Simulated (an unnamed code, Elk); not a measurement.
## Do two all-electron codes agree on B$_{2}$W?

```yaml
crystal:
  lattice:
    - [3.02000, 0.00000, 0.00000]
    - [-1.51000, 2.61540, 0.00000]
    - [0.00000, 0.00000, 3.05000]
  atoms:
    - { symbol: B, position: [0.33333, 0.66667, 0.50000] }
    - { symbol: B, position: [0.66667, 0.33333, 0.50000] }
    - { symbol: W, position: [0.00000, 0.00000, 0.00000] }
```

Atoms are numbered in the order listed.

The cell comes from COD entry 1510851, which wasn't checked; take it as a given geometry.

No spin–orbit coupling, which matters for the heavy atoms here.

All numbers are computed: DFT, PBE, all-electron LAPW, scalar-relativistic (unnamed code); DFT, PBE, all-electron APW+lo, Dirac cores, scalar-relativistic bands (Elk 11.2.3 with local patches).

For LAPW: a Γ-centred 14×14×12 k mesh, Fermi–Dirac smearing of 0.05 eV, basis error target 0.5 meV/atom, no spin polarisation. Elk uses a Γ-centred 13×13×11 k mesh, Fermi–Dirac smearing of 0.0544 eV, R·Kmax = 8 on the mean sphere radius, lmax = 10.

Levels are in eV from the Fermi level of each run, named by the unnamed code's filling and matched by band index.

```tsv
quantity	unnamed code	Elk	difference
third level below zero at L (0.500, 0.000, 0.500)	-8.195	-8.217	-0.022
highest filled level at L (0.500, 0.000, 0.500)	-5.113	-5.124	-0.011
lowest empty level at L (0.500, 0.000, 0.500)	2.066	2.066	0.000
third empty level at L (0.500, 0.000, 0.500)	3.191	3.215	+0.024
third level below zero at H (0.333, 0.333, 0.500)	-7.452	-7.475	-0.023
highest filled level at H (0.333, 0.333, 0.500)	-6.220	-6.231	-0.011
lowest empty level at H (0.333, 0.333, 0.500)	1.779	1.771	-0.008
third empty level at H (0.333, 0.333, 0.500)	4.921	4.930	+0.009
third level below zero at M (0.500, 0.000, 0.000)	-6.415	-6.429	-0.014
highest filled level at M (0.500, 0.000, 0.000)	-0.642	-0.637	+0.005
lowest empty level at M (0.500, 0.000, 0.000)	1.431	1.432	+0.001
third empty level at M (0.500, 0.000, 0.000)	2.305	2.301	-0.004
```

(1) How closely do the listed levels (all under 8 eV) agree, and where least?

Answers

(1) On average within 11 meV; the largest difference is 24 meV, for the third empty level at L (0.500, 0.000, 0.500). Mesh, smearing or basis can differ between the runs, so the differences give a measure of numerical error and don't rank the programs.

Wall times with 3 atoms in the input: unnamed code, 37 s on one thread of Intel Xeon 6975P-C (Granite Rapids). Some hosts were shared, so the times are rough. The unnamed code was a development build.
